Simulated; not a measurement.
Single points with PBE, PAW, spin-restricted, at the geometries given.

Task: Rank them by the largest force on an atom, smallest first.
A.
TiOs (420 eV, 11×11×11 mesh on the cell that ran, as a rule the primitive one, fermi-dirac 0.1 eV)
```
Ti Os
1.0
     3.08064    0.00000    0.00000
     0.00000    3.08064    0.00000
     0.00000    0.00000    3.08064
Ti Os
1 1
Cartesian
  1.5403 1.5403 1.5403
  0.0000 0.0000 0.0000
```
B.
Al2ZnSe4 (420 eV, 5×5×5 mesh on the cell that ran, as a rule the primitive one, fermi-dirac 0.1 eV)
```
Zn Al Se
1.0
     0.00000    5.56637    0.00000
     5.56637    0.00000    0.00000
     2.78318    2.78318   -5.51276
Zn Al Se
1 2 4
Cartesian
  0.0000 0.0000 0.0000
  2.7832 5.5664 -2.7564
  2.7832 2.7832 0.0000
  4.2304 4.1748 -4.0794
  1.3916 4.1191 -1.4333
  6.9023 6.9580 -4.0794
  4.1748 1.4473 -1.4333
```
C.
ThSi2Pt2 (420 eV, 7×7×7 mesh on the cell that ran, as a rule the primitive one, gaussian 0.0153 eV)
```cif
data_structure
_symmetry_space_group_name_H-M 'I4/mmm'
_symmetry_Int_Tables_number 139
_cell_length_a 4.2162
_cell_length_b 4.2162
_cell_length_c 9.6949
_cell_angle_alpha 90.000
_cell_angle_beta 90.000
_cell_angle_gamma 90.000
_cell_volume 172.34
loop_
_atom_site_label
_atom_site_type_symbol
_atom_site_symmetry_multiplicity
_atom_site_Wyckoff_symbol
_atom_site_fract_x
_atom_site_fract_y
_atom_site_fract_z
_atom_site_occupancy
Si1 Si 4 e 0.50000 0.50000 0.87500 1
Pt1 Pt 4 d 0.50000 0.00000 0.75000 1
Th1 Th 2 a 0.00000 0.00000 0.00000 1
```

Result: A (0.00 eV/Å), B (0.24 eV/Å), C (1.13 eV/Å).

Origins: TiOs, a database entry at a rescaled volume; ThSi2Pt2, a database entry at a rescaled volume; Al2ZnSe4, a database entry at a rescaled volume. Caveats for one or more cells: atoms or cell far from equilibrium.

Timing: 3 timed runs behind this (inputs of 2 to 7 atoms) took 7.3 to 84 s of wall time each, on one thread (processor not recorded). The program was a development build.
